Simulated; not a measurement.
ZrS across functionals

```
Zr S
1.0
     0.00000    2.62500    2.62500
     2.62500    0.00000    2.62500
     2.62500    2.62500    0.00000
Zr S
1 1
Cartesian
  0.0000 0.0000 0.0000
  2.6250 2.6250 2.6250
```

Atoms are numbered in the order listed.

The conventional cell has a = 5.250 Å, b = 5.250 Å, c = 5.250 Å, α = 90.00°, β = 90.00°, γ = 90.00°. Zr (atom 1) has 6 S at 2.62 Å as nearest neighbours. Around S (atom 2) lie 6 Zr at 2.62 Å.

The cell is COD entry 9008781, as deposited and not checked against the literature; nothing was relaxed. It differs from other determinations.

One fixed cell is solved with several functionals by all-electron LAPW, scalar-relativistically. A positive pressure means that the functional wants a larger cell.

Numerical set-up: a Γ-centred 9×9×9 k mesh, Fermi–Dirac smearing of 0.03 eV, basis error target 0.5 meV/atom, no spin polarisation.

(1) Order the settings by the pressure that they give at this fixed cell, lowest first.
A. r²SCAN
B. PBEsol
C. LDA
D. PBE

## Answers

(1) C (-9.09 GPa), B (-6.48 GPa), A (-2.00 GPa), D (-1.66 GPa).

Time and hardware: 4 timed runs behind this (inputs of 2 atoms) took 9.5 to 15 s of wall time each, on one thread of Arm Neoverse V1 (where recorded). Some hosts were shared with other jobs. The program was a development build.
